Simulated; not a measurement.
# CrCuO2 (C2/m): equation of state

The task here is to estimate one member of a computed series from the others.

Computed with an electronic-structure code (DFT PBE, scalar-relativistic, plane waves, PAW, unless a step's input says otherwise).

**The structure to begin with**

Symmetry: C2/m, No. 12, monoclinic system. The conventional cell has a = 5.082 Å, b = 3.009 Å, c = 6.000 Å, α = 90.00°, β = 105.80°, γ = 90.00°. Around Cr (site symmetry 2/m) lie 6 O at 2.00 Å. Cu (site symmetry 2/m) is surrounded by 2 O at 1.86 Å. Around O (site symmetry m) lie 1 Cu at 1.86 Å and 3 Cr at 2.00 Å.

Cell or atoms stand a little off a more symmetric structure (R-3m at a tolerance of 0.3 Å), so results at this geometry aren't those of that ideal crystal.

Coordinates:

```cif
data_structure
_symmetry_space_group_name_H-M 'C2/m'
_symmetry_Int_Tables_number 12
_cell_length_a 5.0816
_cell_length_b 3.0090
_cell_length_c 6.0001
_cell_angle_alpha 90.000
_cell_angle_beta 105.797
_cell_angle_gamma 90.000
_cell_volume 88.28
loop_
_atom_site_label
_atom_site_type_symbol
_atom_site_symmetry_multiplicity
_atom_site_Wyckoff_symbol
_atom_site_fract_x
_atom_site_fract_y
_atom_site_fract_z
_atom_site_occupancy
Cr1 Cr 2 d 0.50000 0.00000 0.50000 1
Cu1 Cu 2 a 0.00000 0.00000 0.00000 1
O1 O 4 i 0.10524 0.00000 0.32196 1
```

An earlier run at PBE left this cell at 11.035 Å³/atom and -0.01 GPa (6×8×4 mesh). The large moments point both ways and cancel.

Volume factors to run: 0.980, 1.020, 0.960, 1.040.

The first run:

The input, input.yaml:

```yaml
crystal:
  lattice:
    - [-4.3711672043, -2.523694562, 0.0269353271]
    - [1.4943909938, -2.5883611276, 0.0]
    - [1.4315540222, 0.8265081, 5.7260356001]
  atoms:
    - { symbol: Cr, position: [0.5, 0.0, 1.5], spin: 2.57 }
    - { symbol: Cu, position: [0.0, 0.0, 0.0], spin: -0.05 }
    - { symbol: O, position: [0.105243694, 0.0, 0.321961968] }
    - { symbol: O, position: [0.894756306, 0.0, 2.678038032] }
    - { symbol: Cr, position: [1.0, 0.5, 1.5], spin: -2.57 }
    - { symbol: Cu, position: [0.5, 0.5, 0.0], spin: 0.05 }
    - { symbol: O, position: [0.6052436382, 0.5, 0.3219619819] }
    - { symbol: O, position: [1.3947563618, 0.5, 2.6780380181] }
basis:
  ecutwfc: 420
  ecutrho_ratio: 4
kpoints:
  mp_grid: { grid: [6, 8, 4] }
hamiltonian:
  xc: pbe
scf:
  occupations: { method: gaussian, width: 0.05 }
output:
  forces: true
  stress: true
  eigenvalues: true
  populations: true
magnetization:
  spin_polarized: true
relax:
  f_tol: 0.01
  max_steps: 40
  cell: { stress_tol: 0.1, fix: [volume] }
```

On the command line:

```sh
dft run input.yaml --threads 4 --pin off --max-ram 10240MiB --backend cpu --events-out ev --progress --plain --runs-dir out
```

Steps of the session up to this table: Volume × 0.980; Volume × 1.020; At 0.960 of the relaxed volume; Scaling the volume by 1.040.

One of the session's tables, all rows but one given; the rest of the session is left out.

It belongs to the step «The fit». 

| volume (Å³/atom) | energy (meV/atom) | pressure (GPa) | gap (eV) | moment of atom 1 (μB) |
| --- | --- | --- | --- | --- |
| 10.593 | 7.72 | 5.79 | 1.32 | 2.28 |
| 10.814 | 1.87 | 2.81 | 1.34 | 2.31 |
| 11.035 | 0.00 | -0.01 | 1.36 | 2.34 |
| 11.256 | ? | ? | ? | ? |
| 11.476 | 7.04 | -5.00 | 1.39 | 2.39 |

Estimate the missing values for volume (Å³/atom) = 11.256.

Worked estimate for «energy (meV/atom)». A straight line through the neighbours (11.035, 0.00) and (11.476, 7.04) gives 0.00 + (7.04 − 0.00) × (11.256 − 11.035) / (11.476 − 11.035) = 3.53; a parabola fitted to 3 rows on both sides gives 1.73.

As computed: energy (meV/atom): 1.83; pressure (GPa): -2.62; gap (eV): 1.38; moment of atom 1 (μB): 2.37. In «energy (meV/atom)» the line misses by +1.70 and the parabola by -0.10.

To keep in mind: Warnings in the runs' records: anti translation declined, stability check not made.

Timing: 5 of the runs behind this (inputs of 8 atoms) needed 58 to 76 s of wall time each (median 74 s), on 4 threads of Arm Neoverse V1. The hosts were shared, and the program was a development build.
